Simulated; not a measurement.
Runs of the program on TePt. It takes space group R-3m (No. 166, trigonal). The conventional cell has a = 3.963 Å, b = 3.963 Å, c = 19.983 Å, α = 90.00°, β = 90.00°, γ = 120.00°. Pt (site symmetry 3m) has 3 Te at 2.59 Å and 3 Pt at 2.72 Å as nearest neighbours. Around Te (site symmetry 3m) lie 3 Pt at 2.59 Å.

```tsv
task	level	U	cell	k mesh	cutoff (eV)	points for each segment of the path	hubbard projectors	double counting	gap on the mesh (eV)	pressure (GPa)	relaxed volume (Å³/atom)	largest force (eV/Å)
relaxation of cell and atoms	PBEsol+D3(BJ)+ATM	-	relaxed	8 × 8 × 8	420	-	-	-	none	0.0	(a)	-
band structure	PBEsol+U	Pt d U = 3 eV	as given	8 × 8 × 8	420	14	ortho-atomic (the default)	fll (the default)	none	(b)	-	0.17
single point	PBE0	-	as given	6 × 6 × 6	420	-	-	-	none	-	-	0.27
relaxation of cell and atoms	PBEsol+D3(BJ)	-	relaxed	8 × 8 × 8	420	-	-	-	none	0.0	21.26	-
relaxation of cell and atoms	BLYP	-	relaxed	8 × 8 × 8	420	-	-	-	-	0.0	27.12	-
phonons	PBEsol	-	as given	8 × 8 × 8	420	-	-	-	none	-	-	-
phonons	LDA	-	as given	6 × 6 × 6	420	-	-	-	none	-	-	-
```

Alike in all rows: potentials or basis built-in PAW; no spin polarisation; smearing fermi-dirac 0.05 eV.

Fill in the values left out.

(a) 21.44; (b) -0.4.

Caveats: the PAW data sets come from PBE, with cores solved anew for the run's functional, which leaves a small shift of forces and pressure; the plane-wave basis is chosen anew once the cell has moved, so the energies of steps on either side of that aren't comparable (some runs); pairwise dispersion overbinds metals, which lowers pressure and volume (some runs); U without spin polarisation on a metal has little footing (some runs); the U is typed as a test and isn't derived for this compound (some runs); the potentials were made for another functional, which shifts forces and pressure (some runs); the volume moved by over 15 % (some runs).

A k mesh can miss the band edges, and the runs leave out spin-orbit coupling on Pt, Te.

A gap of «none» marks a metal or a gap under the smearing width.

Not every run made on this cell is shown here.

Run times: 7 timed runs behind this needed 14 s to 2.9 min of wall time each (median 48 s), on 2 threads of various AMD EPYC, Arm Neoverse and Intel Xeon processors, plus one NVIDIA H100 GPU for one of the runs. For example: PBEsol+U band structure (4 atoms), 14 s on 2 threads; PBEsol+D3(BJ) cell relaxation (4 atoms), 38 s on 2 threads; BLYP cell relaxation (4 atoms), 48 s on 2 threads; LDA phonon run, 60 s on 2 threads; PBE0 single point (4 atoms), 1.7 min on one NVIDIA H100 GPU, with 2 threads; PBEsol phonon run, 2.9 min on 2 threads. The times give a sense of scale, and aren't a controlled comparison. The hosts were shared, and the program was a development build.
